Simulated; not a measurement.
An input and the part of its output that reports the observables at the nuclei.

The start is a structure deposited in the COD.

```yaml
crystal:
  lattice:
    - [1.5815, 0.9130794507, 6.1233333333]
    - [-1.5815, 0.9130794507, 6.1233333333]
    - [0.0, -1.8261589014, 6.1233333333]
  atoms:
    - { symbol: Mo, position: [0.0, 0.0, 0.0], spin: 2.0 }
    - { symbol: S, position: [0.2516, 0.2516, 0.2516] }
    - { symbol: S, position: [0.4151, 0.4151, 0.4151] }
magnetization:
  spin_polarized: true
kpoints:
  mp_grid: { grid: [16, 16, 16] }
scf:
  occupations: { method: fermi_dirac, width: 0.02 }
hamiltonian:
  xc: pbe
  pseudopotentials: { kind: paw }
output:
  forces: true
  stress: true
  populations: true
  efg:
    quadrupole_moments_barn: { Mo: -0.022, S: -0.0694 }
    contact_densities: true
  write_density: true
  write_potential: true
  elf: true
  volumetric_format: npy
relax:
  f_tol: 0.02
  max_steps: 60
```

```sh
dft run input.yaml --threads 1 --pin off --max-ram 3072MiB --backend cpu --events-out ev --progress --plain --runs-dir out
```

The run relaxes the ions first, and the block belongs to the relaxed positions.

Of the output, the block on the nuclei alone is shown; the set-up, the SCF iterations, energies, forces and stress are cut. One atom of each set with nearly equal values is shown.

```
--- PAW observables at the nuclei: V_zz in 10²¹ V/m², potentials from the cell's mean, atoms counted from 1 ---
  atom   1  Mo V_zz =    -7.406940   η = 0.0000   by run symmetry: allowed   C_q = +3.9402 MHz
            electrostatic potential = -6351.303349 V   contact ρ = 595254.766233 e/Å³   contact ρ_s (e/Å³): all electrons -0.000000, valence +0.000000
  atom   2  S  V_zz =    -5.321230   η = 0.0000   by run symmetry: allowed   C_q = +8.9295 MHz
            electrostatic potential = -1636.852612 V   contact ρ = 19771.428573 e/Å³   contact ρ_s (e/Å³): all electrons -0.000000, valence +0.000000
  atom   3  S  V_zz =    -5.138936   η = 0.0000   by run symmetry: allowed   C_q = +8.6236 MHz
            electrostatic potential = -1636.849138 V   contact ρ = 19771.474418 e/Å³   contact ρ_s (e/Å³): all electrons +0.000000, valence +0.000000
```

The relaxation (4 steps) took 3.8 min of wall time (3.6 min of CPU time) and 1.2 GiB at its peak, on 1 thread of Intel Xeon Platinum 8488C (Sapphire Rapids) (x86_64; 16 cores open to the job, memory cap 3.0 GiB, no GPU), a shared host with a load of 0.4 a core.

Without spin–orbit coupling (the program notes it for Mo) the gradients can shift by some per cent, and by up to a factor of two, as the program warns. The start moments die out, and the run ends without spin.
